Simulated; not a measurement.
## Calculated electric field gradients for Na₃LiV₄O₁₂

The cell is a computed structure from the Materials Project (it need not be an observed phase), atoms as given.

```
Na Li V O
1.0
     5.30059   -4.71138    0.00000
     5.30059    4.71138    0.00000
    -1.95252    0.00000    5.59398
Na Li V O
3 1 4 12
Direct
  0.28864 0.71136 0.00000
  0.71150 0.28850 0.50000
  0.08449 0.91551 0.50000
  0.91015 0.08985 0.00000
  0.38363 0.19795 0.00432
  0.80205 0.61637 0.99568
  0.62128 0.80191 0.49994
  0.19809 0.37872 0.50006
  0.35618 0.34666 0.78450
  0.65334 0.64382 0.21550
  0.64130 0.64822 0.71341
  0.35178 0.35870 0.28659
  0.61323 0.10203 0.05977
  0.89797 0.38677 0.94023
  0.39457 0.89932 0.43525
  0.10068 0.60543 0.56475
  0.21914 0.02662 0.91680
  0.97338 0.78086 0.08320
  0.77868 0.98009 0.60553
  0.01991 0.22132 0.39447
```

Atom numbers follow the list; atoms alike are taken as one site, whose name carries the number of the first.

The numbers come from a DFT calculation (PBE, plane waves and PAW, scalar-relativistic, 420 eV cutoff, Γ-centred 4×4×5 k-points, Fermi–Dirac smearing 0.02 eV).

C_Q = eQV_zz/h, which is 24.18 MHz for Q = 1 b and V_zz = 10²¹ V/m²; η = (V_xx − V_yy)/V_zz. Directions are in the Cartesian axes of the cell vectors above, for the atom listed; none is given where the gradient is under 0.02 or η is above 0.95.

**Question.** What field gradients does the calculation give at each kind of site?

**Answer.** 

```json
{"site": "Na1", "first atom": "1", "first shell": "6 O at 2.38–2.63 Å", "V_zz (10²¹ V/m²)": "-0.56", "η": "0.83", "direction of V_zz (x, y, z)": "0.00 1.00 0.00"}
{"site": "Na2", "first atom": "2", "first shell": "6 O at 2.38–2.60 Å", "V_zz (10²¹ V/m²)": "-0.50", "η": "0.73", "direction of V_zz (x, y, z)": "0.00 1.00 0.00"}
{"site": "Na3", "first atom": "3", "first shell": "6 O at 2.31–2.38 Å", "V_zz (10²¹ V/m²)": "0.37", "η": "0.53", "direction of V_zz (x, y, z)": "0.55 0.00 0.83"}
{"site": "Li", "first atom": "4", "first shell": "6 O at 2.21–2.33 Å", "V_zz (10²¹ V/m²)": "-0.012", "η": "0.90", "direction of V_zz (x, y, z)": "–"}
{"site": "V5", "first atom": "5", "first shell": "4 O at 1.68–1.83 Å", "V_zz (10²¹ V/m²)": "-4.67", "η": "0.54", "direction of V_zz (x, y, z)": "0.80 -0.52 0.29"}
{"site": "V7", "first atom": "7", "first shell": "4 O at 1.67–1.83 Å", "V_zz (10²¹ V/m²)": "-3.86", "η": "0.81", "direction of V_zz (x, y, z)": "0.77 -0.44 0.46"}
{"site": "O9", "first atom": "9", "first shell": "2 V at 1.83 Å, angle 140°; also 2 Na at 2.63–3.30 Å", "V_zz (10²¹ V/m²)": "3.75", "η": "0.05", "direction of V_zz (x, y, z)": "-0.25 -0.55 0.80"}
{"site": "O11", "first atom": "11", "first shell": "2 V at 1.83 Å, angle 138°; also 2 Na at 2.60–3.29 Å", "V_zz (10²¹ V/m²)": "3.82", "η": "0.20", "direction of V_zz (x, y, z)": "-0.27 -0.57 0.77"}
{"site": "O13", "first atom": "13", "first shell": "1 V at 1.68 Å; also 1 Li at 2.21 Å, 1 Na at 2.58 Å", "V_zz (10²¹ V/m²)": "-2.84", "η": "0.27", "direction of V_zz (x, y, z)": "0.70 0.71 0.08"}
{"site": "O15", "first atom": "15", "first shell": "1 V at 1.67 Å; also 2 Na at 2.31–2.56 Å", "V_zz (10²¹ V/m²)": "-2.65", "η": "0.48", "direction of V_zz (x, y, z)": "0.71 0.68 0.16"}
{"site": "O17", "first atom": "17", "first shell": "1 V at 1.68 Å; also 1 Li at 2.33 Å, 2 Na at 2.38 Å", "V_zz (10²¹ V/m²)": "-3.10", "η": "0.22", "direction of V_zz (x, y, z)": "0.38 0.92 0.04"}
{"site": "O19", "first atom": "19", "first shell": "1 V at 1.68 Å; also 1 Li at 2.27 Å, 2 Na at 2.37–2.38 Å", "V_zz (10²¹ V/m²)": "-3.17", "η": "0.30", "direction of V_zz (x, y, z)": "0.26 0.96 0.00"}
```

At O9 and O11 V_zz runs parallel to the line that joins its two neighbours (within 5°) in each case.

The largest force is 1.0 eV/Å, so the atoms aren't at the calculated equilibrium and relaxing them would move these values.

The run behind this (20 atoms in its input) took 1.7 min of wall time on one thread of Arm Neoverse V2. Command: `dft run input.yaml --threads 1 --pin off --max-ram 2560MiB --backend cpu --events-out ev --progress --plain --runs-dir out`. The host was shared, so the time is rough. The program was a development build.
